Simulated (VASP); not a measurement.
The system is CeO.

```
Ce O
1.0
     0.00000    2.48314    2.48314
     2.48314    0.00000    2.48314
     2.48314    2.48314    0.00000
Ce O
1 1
Direct
  0.00000 0.00000 0.00000
  0.50000 0.50000 0.50000
```

The cell comes from a database or a generator and needn't be the stable form of this composition.

| Item | Value |
| --- | --- |
| Program | VASP 6.6.1 |
| Task | single point |
| Functional | PBE |
| Potentials or basis | VASP PAW PBE potentials, release 64 (Ce, O) |
| Cutoff | 520 eV |
| k mesh | 9 × 9 × 9 |
| Occupations | fermi-dirac, width 0.05 eV |
| Spin | collinear spin, ferromagnetic start |
| Starting moments | [1.0, 0.0] μB |

On this cell: pressure 1.6 GPa; largest force zero by symmetry; net moment 0.00 μB per cell; band gap on the k mesh none (metal or under the smearing width).

The same run follows on a disturbed copy (atoms moved at random, drawn with an rms of 0.05 Å):

```xyz
2
Lattice="0.0000 2.4831 2.4831 2.4831 0.0000 2.4831 2.4831 2.4831 0.0000" Properties=species:S:1:pos:R:3 pbc="T T T"
Ce    0.0046    0.0173   -0.0880
O     2.5104    2.4884    2.4844
```

What changes?

The energy (extrapolated to zero smearing) moves by +14.6 meV/atom; pressure 2.2 GPa; largest force 0.628 eV/Å; net moment 0.00 μB per cell; band gap on the k mesh none (metal or under the smearing width).

Forces on the atoms (eV/Å):
```
Ce   0.153 -0.081  0.604
O   -0.153  0.081 -0.604
```

Stress tensor (GPa, compression positive):
```
 1.98  0.01 -0.04
 0.01  1.96  0.02
-0.04  0.02  2.51
```

Caveats: the magnetic or orbital state may not be the lowest; spin-orbit coupling is left out, which moves the levels of the heavy elements; without U or exact exchange the f levels are misplaced, which can close gaps and shift moments and volumes.

Of two timed runs behind this (PBE single point; inputs of 2 atoms), the shorter took 2.2 min of wall time and the longer 4.6 min, on one MPI rank of AMD EPYC 7R43 (Zen 3) or Intel Xeon 6975P-C (Granite Rapids). Launch command: `mpirun -np 1 vasp_std > vasp.out`. The hosts were shared with other jobs, which can slow a run.
